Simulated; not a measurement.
The system is EuCo2Ge2.

```
Eu Ge Co
1.0
    -1.98628    1.98628    5.25349
     1.98628   -1.98628    5.25349
     1.98628    1.98628   -5.25349
Eu Ge Co
1 2 2
Direct
  0.00000 0.00000 0.00000
  0.63616 0.63616 0.00000
  0.36384 0.36384 0.00000
  0.25000 0.75000 0.50000
  0.75000 0.25000 0.50000
```

The cell is a database's computed one.

```yaml
Program: an electronic-structure code
Task: single point
Functional: PBEsol
Potentials_or_basis: built-in PAW
Cutoff: "420 eV (not typed: the program's choice for these potentials)"
k_mesh: 9 × 9 × 9
Occupations: fermi-dirac, width 0.05 eV
Spin: collinear spin, ferromagnetic start
Starting_moments: "[7.0, 0.0, 0.0, 2.0, 2.0] μB"
```

On this cell: pressure -3.4 GPa; largest force 0.207 eV/Å; net moment 6.93 μB per cell; site moments Eu +6.65; Ge -0.01; Co +0.02 μB; band gap on the k mesh none (metal or under the smearing width).

The same run follows on a disturbed copy (atoms moved at random, drawn with an rms of 0.05 Å):

```xyz
5
Lattice="-1.9863 1.9863 5.2535 1.9863 -1.9863 5.2535 1.9863 1.9863 -5.2535" Properties=species:S:1:pos:R:3 pbc="T T T"
Eu   -0.0028    0.0092   -0.0173
Ge   -0.0354   -0.0018    6.6918
Ge    0.0465   -0.0096    3.8335
Co    1.9586    0.0235    2.6429
Co    0.0726    1.9853    2.6338
```

What changes?

The energy (extrapolated to zero smearing) moves by +19.1 meV/atom; pressure -2.8 GPa; largest force 1.187 eV/Å; net moment 6.92 μB per cell; site moments Eu +6.63; Ge -0.01; Co +0.02 μB; band gap on the k mesh none (metal or under the smearing width).

Forces in eV/Å, atoms in the order of the input:
```
Eu   0.071 -0.055  0.131
Ge   1.017  0.218 -0.356
Ge  -0.760  0.124  0.240
Co   0.852 -0.278 -0.152
Co  -1.179 -0.008  0.137
```

Stress tensor (GPa, compression positive):
```
-2.15 -0.04 -2.96
-0.04 -3.19 -0.33
-2.96 -0.33 -3.03
```

Caveats: spin-orbit coupling is left out, which moves the levels of the heavy elements; without U or exact exchange the f levels are misplaced, which can close gaps and shift moments and volumes; the PAW data sets come from PBE, with cores solved anew for the run's functional, which leaves a small shift of forces and pressure.

Cost: of two timed runs behind this (PBEsol single point; inputs of 5 atoms), the shorter needed 48 s of wall time and the longer 6.3 min, on one thread of Intel Xeon at 2.3 GHz. Launch command: `dft run input.yaml --threads 1 --pin off --max-ram 3584MiB --backend cpu --events-out ev --progress --plain --runs-dir out`. The hosts were shared with other jobs. The program was a development build.
